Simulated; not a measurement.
The cell is COD entry 2310893, as deposited and not checked against the literature; nothing was relaxed.

An input for YRh: DFT, PBE, all-electron PAW with datasets made for the crystal, scalar-relativistic.

Command: `dft run input.yaml --threads 1 --pin off --max-ram 2048MiB --backend cpu --events-out ev --progress --plain --runs-dir out` The run took 10 s on 1 thread of Arm Neoverse V1 (shared host), peak memory 0.44 GiB.

```yaml
crystal:
  lattice:
    - [3.407, 0.0, 0.0]
    - [0.0, 3.407, 0.0]
    - [0.0, 0.0, 3.407]
  atoms:
    - { symbol: "Y", position: [0.5, 0.5, 0.5] }
    - { symbol: Rh, position: [0.0, 0.0, 0.0] }
kpoints:
  mp_grid: { grid: [11, 11, 11] }
scf:
  occupations: { method: fermi_dirac, width: 0.05 }
hamiltonian:
  xc: pbe
  pseudopotentials: { kind: all_electron, datasets: crystal, nuclear_model: point }
output:
  forces: true
  stress: true
  eigenvalues: true
  efg: { contact_densities: true }
```

Set-up and iterations as logged by the program (the results part is left out, to be predicted):

```
hamiltonian.pseudopotentials.datasets: crystal makes datasets for this crystal and solves the spheres of its atoms anew in each pass: cutoff 240.0 eV, the density's 960.0 eV; for an error of 0.50 meV an atom under PBE, 1.0 meV for the cell; an energy difference from a run of another recipe may be off by several times the error for the cell, under r2SCAN by more, where some 0.1 meV an atom stays at smaller errors; Y in spheres of 1.376 Å, 11 of its electrons in bands; Rh in spheres of 1.376 Å, 17 of its electrons in bands
band count auto-derived: 21 (N_el = 28.0; filled up to band 14; 18 by the electrons, moments and atoms)
Engine: dft
Pseudopotentials: kind: all_electron
Pseudopotential: Y, paw, valence charge 11, recommended cutoff 240 eV (normal), Koelling and Harmon's equation, point nucleus
Pseudopotential: Rh, paw, valence charge 17, recommended cutoff 240 eV (normal), Koelling and Harmon's equation, point nucleus
Functional definition: PBE
  parameter kappa = 0.804
  parameter beta = 0.06672455060314922
  exchange = pbe_x(kappa = kappa, mu = beta*pi^2/3)
  correlation = pbe_c(beta = beta)
Crystal: 2 atoms, lattice volume = 39.547 Å³
Basis set: ecut = 240 eV, 341 PW (Γ), exchange–correlation on 36×36×36 points (8 copies of the dense FFT grid, shifted against one another)
Bands: 21, of which v1, the nominal top of the filled ones, is band 14 counted from 1 (13 counted from 0)
Symmetry: 48 space group operations
Space group: Pm-3m (ITA 221), of the structure as read, at distance tolerance 3.4e-5 Å
k-points: 56 of 1331
Non-local potential: Y, projectors of the file, l = 0: 2, l = 1: 2, l = 2: 2
Non-local potential: Rh, projectors of the file, l = 0: 3, l = 1: 2, l = 2: 2
PAW form: soft (Blöchl's): semilocal exchange-correlation on the pseudo side does not see the compensation charge
PAW one-centre angular grid: Y, 590 points (default); XC on its mesh's 1009 points in the sphere
PAW one-centre angular grid: Rh, 590 points (default); XC on its mesh's 1009 points in the sphere
Initial density: superposition of atomic densities (neutral atoms: chi_scale 0, normalization atom)
Initial wavefunctions: pseudopotential atomic-orbital guess
Functional: x = pbe(κ = 0.804, μ = 0.2195149727645171), c = pbe(β = 0.06672455060314922)
iter 1 solved again at ethr=1.04e-2 eV; its pass at ethr=1.00e-1 eV (dr2=2.91e0 eV) is discarded
SCF iter   1: F=—  HF=-222312.042261 eV  |F-HF|=—  |Δ(HF+E_count)|=         —  Δρ=8.32e-2  dr2=2.99e0  ethr=1.04e-2  ⟨swp⟩=2.1  Hψ=6066  notcnv=0
SCF iter   2: F=—  HF=-222313.125682 eV  |F-HF|=—  |Δ(HF+E_count)|=    1.08e0  Δρ=1.27e-1  dr2=9.89e0  ethr=1.04e-2  ⟨swp⟩=3.1  Hψ=2984  notcnv=0  defer=1  recentre
SCF iter   3: F=—  HF=-222311.647551 eV  |F-HF|=—  |Δ(HF+E_count)|=    1.48e0  Δρ=3.07e-2  dr2=3.51e-1  ethr=1.04e-2  ⟨swp⟩=3.0  Hψ=2985  notcnv=0
iter 4 solved again at ethr=6.07e-5 eV; its pass at ethr=1.25e-3 eV (dr2=1.70e-2 eV) is discarded
SCF iter   4: F=—  HF=-222311.598815 eV  |F-HF|=—  |Δ(HF+E_count)|=   4.87e-2  Δρ=5.37e-3  dr2=1.69e-2  ethr=6.07e-5  ⟨swp⟩=2.0  Hψ=5452  notcnv=0  defer=1
SCF iter   5: F=—  HF=-222311.599110 eV  |F-HF|=—  |Δ(HF+E_count)|=   2.95e-4  Δρ=5.49e-3  dr2=2.07e-2  ethr=6.05e-5  ⟨swp⟩=3.0  Hψ=2644  notcnv=0
SCF iter   6: F=—  HF=-222311.597540 eV  |F-HF|=—  |Δ(HF+E_count)|=   1.57e-3  Δρ=3.33e-3  dr2=7.35e-3  ethr=6.05e-5  ⟨swp⟩=2.0  Hψ=2050  notcnv=0
SCF iter   7: F=—  HF=-222311.598799 eV  |F-HF|=—  |Δ(HF+E_count)|=   1.26e-3  Δρ=7.66e-4  dr2=3.26e-4  ethr=2.63e-5  ⟨swp⟩=2.0  Hψ=2043  notcnv=0
SCF iter   8: F=—  HF=-222311.598773 eV  |F-HF|=—  |Δ(HF+E_count)|=   2.62e-5  Δρ=1.14e-4  dr2=4.84e-6  ethr=1.16e-6  ⟨swp⟩=2.1  Hψ=2701  notcnv=0  defer=1
SCF iter   9: F=-222311.598773 eV  HF=-222311.598773 eV  |F-HF|=6.72e-9  |Δ(HF+E_count)|=   3.93e-7  Δρ=9.13e-6  dr2=2.83e-8  ethr=1.73e-8  ⟨swp⟩=2.9  Hψ=2086  notcnv=0
```

Task: What pressure will this run report?

Result: 2.66 GPa (positive in compression).
